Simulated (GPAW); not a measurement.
Runs of GPAW 26.7.0 on PtSe2 (Sudovikovite). Symmetry: P-3m1, No. 164, trigonal system. Conventional cell: a = 3.724 Å, b = 3.724 Å, c = 5.062 Å, α = 90.00°, β = 90.00°, γ = 120.00°. Pt (site symmetry -3m) is surrounded by 6 Se at 2.49 Å. Se (site symmetry 3m) has 3 Pt at 2.49 Å as nearest neighbours. 

| task | level | potentials or basis | spin | cell | k mesh | cutoff (eV) | maxiter | optimizer | fmax | max steps | target pressure | mesh quality | gap on the mesh (eV) | pressure (GPa) | largest force (eV/Å) |
| --- | --- | --- | --- | --- | --- | --- | --- | --- | --- | --- | --- | --- | --- | --- | --- |
| relaxation of cell and atoms | r4SCAN | GPAW PAW data sets (gpaw-data 1.2.1), pw | off | relaxed to 1 GPa | 6 × 6 × 4 | 600 | 150 | FIRE | 0.05 eV/Å | 60 | 1 GPa | not flagged | none | 0.9 | 0.05 |
| relaxation of cell and atoms | BP86 | PAW data sets generated in the run's folder for this functional, pw | off | relaxed | 6 × 6 × 4 | 600 | 150 | BFGS | 0.02 eV/Å | 40 | - | not flagged | (a) | 0.1 | - |
| band structure | vdW-DF-cx | GPAW PAW data sets (gpaw-data 1.2.1), pw | SOC, no magnetisation | as given | 6 × 6 × 4 | 600 | 150 | - | - | - | - | not flagged | - | - | 0.78 |
| single point | PBE0-1/3 | GPAW PAW data sets (gpaw-data 1.2.1), pw | off | as given | 3 × 3 × 2 | 450 | 60 | - | - | - | - | coarse | none | - | - |

Alike in all rows: smearing fermi-dirac 0.05 eV.

Problem. Fill in the values left out.

Solution. (a) 0.93.

Caveats: some runs use coarse meshes; the PAW data sets were made with another functional, which shifts forces and pressure a little (some runs); the real-space grid changes only in steps as the cell moves (some runs); spin-orbit coupling is left out, which moves the levels of the heavy elements (some runs); spin-orbit coupling was added after a scalar SCF, so levels and gaps hold it while energy, forces, pressure and moments don't (some runs); this program's spin-orbit splittings come out too wide for heavy elements (some runs).

A k mesh can miss the band edges, and rows without SOC leave out spin-orbit coupling on Pt, Se.

A gap of «none» marks a metal or a gap under the smearing width.

Wall-clock times with 3 atoms in the input: vdW-DF-cx band structure, 51 s; BP86 cell relaxation, 4.1 min; r4SCAN cell relaxation, 8.6 min; PBE0-1/3 single point, 33 min. They ran on one thread of AMD EPYC 9R14 (Zen 4) or Arm Neoverse V1. The times give a sense of scale, and aren't a controlled comparison. The hosts were shared, so the times are rough.
